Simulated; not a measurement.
# AlN: a point defect seen from the nuclei (Sb on an Al site), part 2 of 3

Aim: the field gradients at and around a point defect: Sb on an Al site in AlN, cell charge 0. The cell is a supercell built from a structure deposited in the COD (the entry's cell lengths or inner coordinates differ somewhat from later room-temperature determinations). Planned: a single point, then a relaxation, then r2SCAN.

DFT, PBE, plane-wave PAW, default files, scalar-relativistic, as far as a step names no other. The steps go on from the part before.

## (3) Ions relaxed

The COD entry's cell or inner coordinates are ideal or old and differ from later refinements, so a difference from it is no clean test against experiment.

Input file input.yaml:

```yaml
crystal:
  lattice:
    - [6.226, 0.0, 0.0]
    - [-3.113, 5.391874164, 0.0]
    - [0.0, 0.0, 9.962]
  atoms:
    - { symbol: Sb, position: [0.1666666666, 0.3333333334, 0.0] }
    - { symbol: Al, position: [0.1666666666, 0.3333333334, 0.5] }
    - { symbol: Al, position: [0.1666666666, 0.8333333334, 0.0] }
    - { symbol: Al, position: [0.1666666666, 0.8333333334, 0.5] }
    - { symbol: Al, position: [0.6666666666, 0.3333333334, 0.0] }
    - { symbol: Al, position: [0.6666666666, 0.3333333334, 0.5] }
    - { symbol: Al, position: [0.6666666666, 0.8333333334, 0.0] }
    - { symbol: Al, position: [0.6666666666, 0.8333333334, 0.5] }
    - { symbol: Al, position: [0.3333333334, 0.1666666666, 0.25] }
    - { symbol: Al, position: [0.3333333334, 0.1666666666, 0.75] }
    - { symbol: Al, position: [0.3333333334, 0.6666666666, 0.25] }
    - { symbol: Al, position: [0.3333333334, 0.6666666666, 0.75] }
    - { symbol: Al, position: [0.8333333334, 0.1666666666, 0.25] }
    - { symbol: Al, position: [0.8333333334, 0.1666666666, 0.75] }
    - { symbol: Al, position: [0.8333333334, 0.6666666666, 0.25] }
    - { symbol: Al, position: [0.8333333334, 0.6666666666, 0.75] }
    - { symbol: "N", position: [0.1666666666, 0.3333333334, 0.19] }
    - { symbol: "N", position: [0.1666666666, 0.3333333334, 0.69] }
    - { symbol: "N", position: [0.1666666666, 0.8333333334, 0.19] }
    - { symbol: "N", position: [0.1666666666, 0.8333333334, 0.69] }
    - { symbol: "N", position: [0.6666666666, 0.3333333334, 0.19] }
    - { symbol: "N", position: [0.6666666666, 0.3333333334, 0.69] }
    - { symbol: "N", position: [0.6666666666, 0.8333333334, 0.19] }
    - { symbol: "N", position: [0.6666666666, 0.8333333334, 0.69] }
    - { symbol: "N", position: [0.3333333334, 0.1666666666, 0.44] }
    - { symbol: "N", position: [0.3333333334, 0.1666666666, 0.94] }
    - { symbol: "N", position: [0.3333333334, 0.6666666666, 0.44] }
    - { symbol: "N", position: [0.3333333334, 0.6666666666, 0.94] }
    - { symbol: "N", position: [0.8333333334, 0.1666666666, 0.44] }
    - { symbol: "N", position: [0.8333333334, 0.1666666666, 0.94] }
    - { symbol: "N", position: [0.8333333334, 0.6666666666, 0.44] }
    - { symbol: "N", position: [0.8333333334, 0.6666666666, 0.94] }
kpoints:
  mp_grid: { grid: [4, 4, 2] }
scf:
  occupations: { method: fermi_dirac, width: 0.01 }
hamiltonian:
  xc: pbe
  pseudopotentials: { kind: paw }
output:
  forces: true
  stress: true
  populations: true
  efg:
    quadrupole_moments_barn: { Sb: -0.543, Al: 0.1466, "N": 0.02044 }
    contact_densities: true
  write_density: true
  write_potential: true
  elf: true
  volumetric_format: npy
relax:
  f_tol: 0.03
  max_steps: 40
```

Launch:

```sh
$ dft run input.yaml --threads 1 --pin off --max-ram 3072MiB --backend cpu --events-out ev --progress --plain --runs-dir out
```

The program printed:

```text
Warning: output.stress: scf.convergence.dr2_threshold = 1e-7 eV (the SCF's general default) is looser than the 3.2e-9 eV advised for a printed stress (1e-10 eV for each atom of the cell: 32). What an SCF threshold leaves in a stress goes as its square root, and in the free energy as the threshold itself, and one threshold admits the most on a small cell: of the crystals measured, under no hybrid functional and no lock of the moments, on runs that ended without the residual-converged pass, on stresses that held no estimate of that error, the worst erred by over 100 MPa in a component at 1e-7 eV an atom and by under 5 at 1e-10. Every solve of this run answers to scf.convergence.dr2_threshold, and the tensor of one is reported: a single SCF on the reported geometry and on this run's grids (its basis.xc_grid and basis.ecutrho_ratio typed), with scf.convergence.dr2_threshold at 3.2e-9 eV or tighter, prints it and tightens no other solve. Else set scf.convergence.dr2_threshold to 3.2e-9 eV or tighter. The threshold is an SCF's pass mark: one that does not reach it within its budget of iterations ends unconverged, or closes short of it on a stop that the run arms, and scf.convergence.dr2_threshold's page says what that costs each kind of run
Warning: RAYON_NUM_THREADS=1 ignored (pool sized by the plan → 1); use --threads N
Sb: output.efg is read without spin–orbit coupling, which moves field gradients at and beside such atoms by some per cent and up to a factor of two; PAW files take it under magnetization.noncollinear and magnetization.spin_orbit
Engine: dft, x86_64-unknown-linux-gnu
Pseudopotentials: kind: paw
Pseudopotential: Sb, paw, valence charge 15, recommended cutoff 420 eV (normal), Sb.paw
Pseudopotential: Al, paw, valence charge 3, recommended cutoff 420 eV (normal), Al.paw
Pseudopotential: N, paw, valence charge 5, recommended cutoff 420 eV (normal), N.paw
Functional definition: PBE
  parameter kappa = 0.804
  parameter beta = 0.06672455060314922
  exchange = pbe_x(kappa = kappa, mu = beta*pi^2/3)
  correlation = pbe_c(beta = beta)
Crystal: 32 atoms, lattice volume = 334.422 Å³
Basis set: ecut = 420 eV, 6537 PW (Γ), exchange–correlation on 90×90×144 points (8 copies of the dense FFT grid, shifted against one another)
Bands: 102, of which v1, the nominal top of the filled ones, is band 70 counted from 1 (69 counted from 0)
Symmetry: 6 space group operations
Space group: P3m1 (ITA 156), of the structure as read, at distance tolerance 6.9e-5 Å
k-points: 8 of 32 (time reversal used)
Non-local potential: Sb, projectors of the file, l = 0: 2, l = 1: 2, l = 2: 2, l = 3: 2
Non-local potential: Al, projectors of the file, l = 0: 2, l = 1: 2, l = 2: 1
Non-local potential: N, projectors of the file, l = 0: 2, l = 1: 2, l = 2: 1
PAW form: soft (Blöchl's): semilocal exchange-correlation on the pseudo side does not see the compensation charge
PAW one-centre angular grid: Sb, 590 points (default); XC on 64 Gauss nodes
PAW one-centre angular grid: Al, 110 points (default); XC on 64 Gauss nodes
PAW one-centre angular grid: N, 110 points (default); XC on 64 Gauss nodes
Initial density: superposition of atomic densities (neutral atoms: chi_scale 0, normalization atom), corrected by the library's trained network
Initial wavefunctions: pseudopotential atomic-orbital guess
Functional: x = pbe(κ = 0.804, μ = 0.2195149727645171), c = pbe(β = 0.06672455060314922)
SCF iter   1: F=—  HF=-20724.277496 eV  |F-HF|=—  |Δ(HF+E_count)|=         —  Δρ=1.23e-2  dr2=1.35e0  ethr=1.77e-3  ⟨swp⟩=6.1  Hψ=3669  notcnv=0  defer=119
preconditioner: auto → Kerker (q_TF=auto, 2.360 Å⁻¹)  [metal: Δε(μ)=0.022 eV  Ē_g=13.079 eV  σ=0.010 eV  W_gap=0.43  n_scr=72 (ndim 8)  ℏωp=23.2 eV  f_vac=0.000  D(μ)=13.84/eV (n_scr^D=110)]
SCF iter   2: F=—  HF=-20724.129193 eV  |F-HF|=—  |Δ(HF+E_count)|=   1.48e-1  Δρ=5.67e-3  dr2=6.14e-1  ethr=9.65e-4  ⟨swp⟩=1.8  Hψ=966  notcnv=0  defer=160
SCF iter   3: F=—  HF=-20724.037325 eV  |F-HF|=—  |Δ(HF+E_count)|=   9.19e-2  Δρ=2.87e-3  dr2=2.70e-1  ethr=4.39e-4  ⟨swp⟩=2.0  Hψ=678  notcnv=0  defer=187
SCF iter   4: F=—  HF=-20723.989945 eV  |F-HF|=—  |Δ(HF+E_count)|=   4.74e-2  Δρ=2.03e-3  dr2=3.38e-2  ethr=1.93e-4  ⟨swp⟩=2.5  Hψ=1010  notcnv=0  defer=189
SCF iter   5: F=—  HF=-20723.984964 eV  |F-HF|=—  |Δ(HF+E_count)|=   4.98e-3  Δρ=9.86e-4  dr2=1.30e-2  ethr=2.42e-5  ⟨swp⟩=2.5  Hψ=1083  notcnv=0  defer=183
SCF iter   6: F=—  HF=-20723.980796 eV  |F-HF|=—  |Δ(HF+E_count)|=   4.17e-3  Δρ=4.01e-4  dr2=2.81e-3  ethr=9.30e-6  ⟨swp⟩=3.0  Hψ=1189  notcnv=0  defer=183
SCF iter   7: F=—  HF=-20723.980180 eV  |F-HF|=—  |Δ(HF+E_count)|=   6.16e-4  Δρ=2.04e-4  dr2=3.17e-4  ethr=2.01e-6  ⟨swp⟩=2.5  Hψ=1078  notcnv=0  defer=183
SCF iter   8: F=—  HF=-20723.980110 eV  |F-HF|=—  |Δ(HF+E_count)|=   7.01e-5  Δρ=1.02e-4  dr2=6.87e-5  ethr=2.27e-7  ⟨swp⟩=2.0  Hψ=1222  notcnv=0  defer=183
SCF iter   9: F=-20723.980084 eV  HF=-20723.980095 eV  |F-HF|=1.14e-5  |Δ(HF+E_count)|=   1.50e-5  Δρ=4.56e-5  dr2=1.38e-5  ethr=1.61e-8  ⟨swp⟩=10.0  Hψ=6402  notcnv=0
SCF 1 converged in 9 iterations: F = -20723.980084 eV  dr2 = 1.38e-5
relax step   1: F+E_penalty+E_count = -20723.98008355 eV  Δ(F+E_penalty+E_count) = +0.000e0 eV  max|allowed force component| = 5.112e0 eV/Å  Δτ_max = 0.0000 Å  (9 SCF iters, dr2 threshold 2.25e-5 eV, accepted)
[... from here on, the SCF cycles and remarks between the steps are left out ...]
relax step   2: F+E_penalty+E_count = -20726.17139706 eV  Δ(F+E_penalty+E_count) = -2.191e0 eV  max|allowed force component| = 3.899e0 eV/Å  Δτ_max = 0.1712 Å  (6 SCF iters, dr2 threshold 1.00e-4 eV, accepted)
relax step   3: F+E_penalty+E_count = -20726.96529926 eV  Δ(F+E_penalty+E_count) = -7.939e-1 eV  max|allowed force component| = 2.757e0 eV/Å  Δτ_max = 0.2000 Å  (6 SCF iters, dr2 threshold 1.00e-4 eV, accepted)
relax step   4: F+E_penalty+E_count = -20727.42094971 eV  Δ(F+E_penalty+E_count) = -4.557e-1 eV  max|allowed force component| = 1.066e0 eV/Å  Δτ_max = 0.1947 Å  (6 SCF iters, dr2 threshold 1.00e-4 eV, accepted)
relax step   5: F+E_penalty+E_count = -20727.51741086 eV  Δ(F+E_penalty+E_count) = -9.646e-2 eV  max|allowed force component| = 7.606e-1 eV/Å  Δτ_max = 0.0543 Å  (6 SCF iters, dr2 threshold 1.00e-4 eV, accepted)
relax step   6: F+E_penalty+E_count = -20727.62071319 eV  Δ(F+E_penalty+E_count) = -1.033e-1 eV  max|allowed force component| = 6.018e-1 eV/Å  Δτ_max = 0.1951 Å  (6 SCF iters, dr2 threshold 8.65e-5 eV, accepted)
relax step   7: F+E_penalty+E_count = -20727.60333561 eV  Δ(F+E_penalty+E_count) = +1.738e-2 eV  max|allowed force component| = 7.381e-1 eV/Å  Δτ_max = 0.0966 Å  (6 SCF iters, dr2 threshold 1.00e-4 eV, rejected (line search))
relax step   8: F+E_penalty+E_count = -20727.65699502 eV  Δ(F+E_penalty+E_count) = -3.628e-2 eV  max|allowed force component| = 1.131e-1 eV/Å  Δτ_max = 0.0474 Å  (6 SCF iters, accepted)
relax step   9: F+E_penalty+E_count = -20727.65828509 eV  Δ(F+E_penalty+E_count) = -1.290e-3 eV  max|allowed force component| = 3.432e-2 eV/Å  Δτ_max = 0.0127 Å  (6 SCF iters, accepted)
relax step  10: F+E_penalty+E_count = -20727.65834271 eV  Δ(F+E_penalty+E_count) = -5.761e-5 eV  max|allowed force component| = 4.447e-2 eV/Å  Δτ_max = 0.0058 Å  (6 SCF iters, accepted)
relax step  11: F+E_penalty+E_count = -20727.65848301 eV  Δ(F+E_penalty+E_count) = -1.403e-4 eV  max|allowed force component| = 4.955e-3 eV/Å  Δτ_max = 0.0029 Å  (6 SCF iters, accepted)
NSCF: frozen V_eff on 8 k-points
the band table was solved once a step of the walk had ended and its energy, with any forces and stress, was formed, with the checks that follow a solve (4760 applications of the Hamiltonian). They found nothing against the state; the energy, forces and stress were not computed again (output.eigenvalues in the input reference)
SCF converged after 6 iterations
Free energy (F): -20727.658483 eV
Harris-Foulkes:  -20727.658483 eV  (|F-HF|=1.89e-10)
Internal energy: -20727.658483 eV  (E = F + TS)
E sigma→0 (E₀):  -20727.658483 eV
Fermi energy:    10.820276 eV
--- Per-component energies (eV) ---
[... 14 lines left out ...]
--- Forces (eV/Å), atoms counted from 1 ---
  atom   1  Sb     0.00000000     0.00000000    -0.00495124
  atom   2  Al    -0.00000000    -0.00000000    -0.00010510
  atom   3  Al     0.00012889     0.00007441    -0.00026252
  atom   4  Al    -0.00025354    -0.00014638    -0.00022528
  atom   5  Al    -0.00000000    -0.00014883    -0.00026252
  atom   6  Al    -0.00000000     0.00029276    -0.00022528
[... 26 lines left out ...]
  max |Σ_I F_I| component: 1.08e-4 eV/Å
--- Stress (GPa, compression-positive) ---
       10.197724       0.000000      -0.000000
        0.000000      10.197724      -0.000000
       -0.000000      -0.000000      13.639826
  P = ⅓ Tr σ = 11.3451 GPa (113.451 kbar)
--- PAW observables at the nuclei: V_zz in 10²¹ V/m², potentials from the cell's mean, atoms counted from 1 ---
  atom   1  Sb V_zz =   -15.964316   η = 0.0000   by run symmetry: allowed   C_q = +209.6064 MHz
            electrostatic potential = -8408.443049 V   contact ρ = 1350148.210836 e/Å³
  atom   2  Al V_zz =    +1.080933   η = 0.0000   by run symmetry: allowed   C_q = +3.8317 MHz
            electrostatic potential = -1232.377006 V   contact ρ = 10080.570798 e/Å³
  atom   3  Al V_zz =    -0.788887   η = 0.1413   by run symmetry: allowed   C_q = -2.7964 MHz
            electrostatic potential = -1231.798482 V   contact ρ = 10081.593255 e/Å³
  atom   4  Al V_zz =    +0.561847   η = 0.0894   by run symmetry: allowed   C_q = +1.9916 MHz
            electrostatic potential = -1232.721283 V   contact ρ = 10081.629725 e/Å³
  atom   5  Al V_zz =    -0.788887   η = 0.1413   by run symmetry: allowed   C_q = -2.7964 MHz
            electrostatic potential = -1231.798482 V   contact ρ = 10081.593263 e/Å³
  atom   6  Al V_zz =    +0.561847   η = 0.0894   by run symmetry: allowed   C_q = +1.9916 MHz
            electrostatic potential = -1232.721283 V   contact ρ = 10081.629724 e/Å³
  atom   7  Al V_zz =    -0.788887   η = 0.1413   by run symmetry: allowed   C_q = -2.7964 MHz
            electrostatic potential = -1231.798482 V   contact ρ = 10081.593255 e/Å³
  atom   8  Al V_zz =    +0.561847   η = 0.0894   by run symmetry: allowed   C_q = +1.9916 MHz
            electrostatic potential = -1232.721283 V   contact ρ = 10081.629725 e/Å³
  atom   9  Al V_zz =    -1.730144   η = 0.2010   by run symmetry: allowed   C_q = -6.1330 MHz
            electrostatic potential = -1232.189133 V   contact ρ = 10081.696908 e/Å³
  atom  10  Al V_zz =    +2.041045   η = 0.0737   by run symmetry: allowed   C_q = +7.2350 MHz
            electrostatic potential = -1232.366897 V   contact ρ = 10081.535097 e/Å³
  atom  11  Al V_zz =    -1.730144   η = 0.2010   by run symmetry: allowed   C_q = -6.1330 MHz
            electrostatic potential = -1232.189133 V   contact ρ = 10081.696912 e/Å³
  atom  12  Al V_zz =    +2.041045   η = 0.0737   by run symmetry: allowed   C_q = +7.2350 MHz
            electrostatic potential = -1232.366897 V   contact ρ = 10081.535095 e/Å³
  atom  13  Al V_zz =    -1.730144   η = 0.2010   by run symmetry: allowed   C_q = -6.1330 MHz
            electrostatic potential = -1232.189133 V   contact ρ = 10081.696908 e/Å³
  atom  14  Al V_zz =    +2.041045   η = 0.0737   by run symmetry: allowed   C_q = +7.2350 MHz
            electrostatic potential = -1232.366897 V   contact ρ = 10081.535097 e/Å³
  atom  15  Al V_zz =    +0.099754   η = 0.0000   by run symmetry: allowed   C_q = +0.3536 MHz
            electrostatic potential = -1231.879197 V   contact ρ = 10081.588901 e/Å³
  atom  16  Al V_zz =    +0.981744   η = 0.0000   by run symmetry: allowed   C_q = +3.4801 MHz
            electrostatic potential = -1232.387868 V   contact ρ = 10081.589949 e/Å³
  atom  17  N  V_zz =    -3.327561   η = 0.0000   by run symmetry: allowed   C_q = -1.6446 MHz
            electrostatic potential = -518.579860 V   contact ρ = 1413.843769 e/Å³
  atom  18  N  V_zz =    +0.166230   η = 0.0000   by run symmetry: allowed   C_q = +0.0822 MHz
            electrostatic potential = -517.830250 V   contact ρ = 1412.764724 e/Å³
  atom  19  N  V_zz =    -0.512558   η = 0.0388   by run symmetry: allowed   C_q = -0.2533 MHz
            electrostatic potential = -517.161507 V   contact ρ = 1412.830870 e/Å³
  atom  20  N  V_zz =    -0.639320   η = 0.2807   by run symmetry: allowed   C_q = -0.3160 MHz
            electrostatic potential = -517.803506 V   contact ρ = 1412.508248 e/Å³
  atom  21  N  V_zz =    -0.512558   η = 0.0388   by run symmetry: allowed   C_q = -0.2533 MHz
            electrostatic potential = -517.161507 V   contact ρ = 1412.830870 e/Å³
  atom  22  N  V_zz =    -0.639320   η = 0.2807   by run symmetry: allowed   C_q = -0.3160 MHz
            electrostatic potential = -517.803506 V   contact ρ = 1412.508248 e/Å³
  atom  23  N  V_zz =    -0.512558   η = 0.0388   by run symmetry: allowed   C_q = -0.2533 MHz
            electrostatic potential = -517.161507 V   contact ρ = 1412.830870 e/Å³
  atom  24  N  V_zz =    -0.639320   η = 0.2807   by run symmetry: allowed   C_q = -0.3160 MHz
            electrostatic potential = -517.803506 V   contact ρ = 1412.508248 e/Å³
  atom  25  N  V_zz =    -1.782603   η = 0.0093   by run symmetry: allowed   C_q = -0.8810 MHz
            electrostatic potential = -518.052857 V   contact ρ = 1412.698628 e/Å³
  atom  26  N  V_zz =    +2.467443   η = 0.2320   by run symmetry: allowed   C_q = +1.2195 MHz
            electrostatic potential = -517.158654 V   contact ρ = 1414.148598 e/Å³
  atom  27  N  V_zz =    -1.782603   η = 0.0093   by run symmetry: allowed   C_q = -0.8810 MHz
            electrostatic potential = -518.052857 V   contact ρ = 1412.698628 e/Å³
  atom  28  N  V_zz =    +2.467443   η = 0.2320   by run symmetry: allowed   C_q = +1.2195 MHz
            electrostatic potential = -517.158654 V   contact ρ = 1414.148598 e/Å³
  atom  29  N  V_zz =    -1.782603   η = 0.0093   by run symmetry: allowed   C_q = -0.8810 MHz
            electrostatic potential = -518.052857 V   contact ρ = 1412.698628 e/Å³
  atom  30  N  V_zz =    +2.467443   η = 0.2320   by run symmetry: allowed   C_q = +1.2195 MHz
            electrostatic potential = -517.158654 V   contact ρ = 1414.148598 e/Å³
  atom  31  N  V_zz =    -0.056658   η = 0.0000   by run symmetry: allowed   C_q = -0.0280 MHz
            electrostatic potential = -517.494202 V   contact ρ = 1412.685143 e/Å³
  atom  32  N  V_zz =    -0.465010   η = 0.0000   by run symmetry: allowed   C_q = -0.2298 MHz
            electrostatic potential = -517.203741 V   contact ρ = 1412.623681 e/Å³
--- Band table (eV; the first three rows and the last of 8) ---
[... 4 lines left out ...]
--- Relaxed structure (11 steps of the walk, 10 accepted, 0 SCFs on fresh bases) ---
  F+E_penalty+E_count = -20727.65848301 eV   max|allowed force component| = 4.955e-3 eV/Å
  atoms:
[... 32 lines left out ...]
--- Löwdin populations: 32 sites ---
  site symbol       q [e]
[... 32 lines left out ...]
  spilling = 0.007779 (of n_electrons = 140.000000)
```

It took 2 min on 1 thread of Intel Xeon 6975P-C (Granite Rapids), shared host; peak memory 0.82 GiB.

Relaxation path:

| step | energy change (eV) | largest force component (eV/Å) |
| --- | --- | --- |
| 1 | 0.0000 | 5.112 |
| 2 | -2.1913 | 3.899 |
| 3 | -2.9852 | 2.757 |
| 4 | -3.4409 | 1.066 |
| 5 | -3.5373 | 0.761 |
| 6 | -3.6406 | 0.602 |
| 7 (rejected) | -3.6233 | 0.738 |
| 8 | -3.6769 | 0.113 |
| 9 | -3.6782 | 0.034 |
| 10 | -3.6783 | 0.044 |
| 11 | -3.6784 | 0.005 |

Atom 17 (N) moved farthest, 0.757 Å; the mean move was 0.111 Å.

The run ends with gap on the mesh 1.74 eV, largest force 0.005 eV/Å, pressure 11.3 GPa.

What changed since step 2 (V_zz in 10²¹ V/m²; 10 of 16 rows, with the four largest changes of size):

| site | atoms | V_zz, PBE | V_zz, PBE relaxed | η, PBE | η, PBE relaxed |
| --- | --- | --- | --- | --- | --- |
| Sb | 1 | 4.81 | -15.96 | 0.00 | 0.00 |
| N17 | 17 | 1.76 | -3.33 | 0.00 | 0.00 |
| N26 | 26, 28, 30 | 2.15 | 2.47 | 0.06 | 0.23 |
| Al9 | 9, 11, 13 | 0.36 | -1.73 | 0.43 | 0.20 |
| Al10 | 10, 12, 14 | 0.79 | 2.04 | 0.05 | 0.07 |
| N18 | 18 | 0.22 | 0.17 | 0.00 | 0.00 |
| Al3 | 3, 5, 7 | -0.27 | -0.79 | 0.85 | 0.14 |
| N19 | 19, 21, 23 | 0.30 | -0.51 | 0.48 | 0.04 |
| N32 | 32 | -0.34 | -0.47 | 0.00 | 0.00 |
| N25 | 25, 27, 29 | 0.12 | -1.78 | 0.57 | 0.01 |

The printed gradients, by site: 11 of 16, those nearest the defect, the farthest of each element and the two largest gradients.

| site | atoms | distance from the defect (Å) | V_zz (10²¹ V/m²) | η | C_Q (MHz) |
| --- | --- | --- | --- | --- | --- |
| Sb | 1 | 0.00 | -15.96 | 0.00 | 210 (¹²¹Sb) |
| N26 | 26, 28, 30 | 2.08 | 2.47 | 0.23 | 1.22 (¹⁴N) |
| N17 | 17 | 2.57 | -3.33 | 0.00 | -1.64 (¹⁴N) |
| Al3 | 3, 5, 7 | 3.12 | -0.79 | 0.14 | -2.80 (²⁷Al) |
| Al9 | 9, 11, 13 | 3.12 | -1.73 | 0.20 | -6.13 (²⁷Al) |
| N18 | 18 | 3.27 | 0.17 | 0.00 | 0.082 (¹⁴N) |
| Al10 | 10, 12, 14 | 3.27 | 2.04 | 0.07 | 7.24 (²⁷Al) |
| N19 | 19, 21, 23 | 3.59 | -0.51 | 0.04 | -0.253 (¹⁴N) |
| N32 | 32 | 3.66 | -0.47 | 0.00 | -0.230 (¹⁴N) |
| N31 | 31 | 5.57 | -0.057 | 0.00 | -0.028 (¹⁴N) |
| Al4 | 4, 6, 8 | 5.82 | 0.56 | 0.09 | 1.99 (²⁷Al) |

Direction of the V_zz axis (Cartesian unit vector):

| site | atom | x | y | z |
| --- | --- | --- | --- | --- |
| Sb | 1 | 0.00 | 0.00 | 1.00 |
| Al2 | 2 | 0.00 | 0.00 | 1.00 |
| Al3 | 3 | 0.78 | 0.45 | -0.44 |
| Al4 | 4 | 0.31 | 0.18 | 0.93 |
| Al9 | 9 | 0.76 | -0.44 | -0.48 |
| Al10 | 10 | -0.19 | 0.11 | 0.97 |
| Al15 | 15 | 0.00 | 0.00 | 1.00 |
| Al16 | 16 | 0.00 | 0.00 | 1.00 |
| N17 | 17 | 0.00 | 0.00 | 1.00 |
| N18 | 18 | 0.00 | 0.00 | 1.00 |

The sizes of the gradients above 0.15 moved by over a factor of two in the median, over a factor of two at the site that moves most (small gradients counted from 0.15; N25, 0.12 to -1.78), with a change of sign at Sb, N17, Al9 and others.

Density in a lattice plane of the grid's cell (edges 6.23 and 9.96 Å, at 0.330 of the third edge), which holds Sb and Al and N.

Values in e/Å³, 12 rows by 8 columns:
```
 0.35  0.55  0.41  0.43  0.39  0.14  0.22  0.48
 0.13  0.11  0.11  0.16  0.14  0.11  0.12  0.17
 0.28  1.02  0.68  0.17  0.30  1.37  0.86  0.17
 0.40  3.38  1.93  0.20  0.39  3.17  1.77  0.20
 0.14  0.52  0.35  0.10  0.15  0.45  0.33  0.10
 0.29  0.07  0.13  0.34  0.35  0.07  0.14  0.38
 0.30  0.15  0.20  0.38  0.34  0.14  0.21  0.41
 0.24  1.20  0.72  0.17  0.13  0.11  0.12  0.14
 0.45  3.36  1.95  0.23  0.30  1.29  0.82  0.18
 0.15  0.40  0.30  0.11  0.35  3.19  1.75  0.17
 0.25  1.26  0.77  0.14  0.14  0.48  0.34  0.10
 0.51 14.60  4.54  0.32  0.25  0.07  0.11  0.26
```
Columns run along the first of these edges and rows up along the second, over one cell in 8 and 12 even steps from the bottom left corner. Atoms in the plane (fractional): Sb at (0.17, 0.01), Al at (0.17, 0.48), Al at (0.67, 1.00), Al at (0.67, 0.50), N at (0.17, 0.27), N at (0.17, 0.68), N at (0.66, 0.19), N at (0.67, 0.69).

ELF in the same plane.

Ten even steps from '0' (0.00) to '9' (0.86):
```
42123578400686
52223677412577
21011353100144
13432111344211
68888417999841
89369628925962
79679416978841
28996102799610
22542222111122
71003777100477
81004888400688
32432466311466
26984122101132
69788412344311
89369617989842
68998428925962
12222116978841
55455313899611
43014411222212
31002346000354
```
Columns run along the first of these edges and rows up along the second, over one cell in 14 and 20 even steps from the bottom left corner. Atoms in the plane (fractional): Sb at (0.17, 0.01), Al at (0.17, 0.48), Al at (0.67, 1.00), Al at (0.67, 0.50), N at (0.17, 0.27), N at (0.17, 0.68), N at (0.66, 0.19), N at (0.67, 0.69).

Both are smooth fields of the valence electrons: close to the nuclei they are not physical.

Maxima of ELF outside the ion cores: 0.90 on the N–Al line, 0.8 Å from N; 0.80 in the shell around N, 0.7 Å from N; 0.56 beside Sb, off the lines to its neighbours, 1.2 Å from Sb.

[end of part 2 of 3]
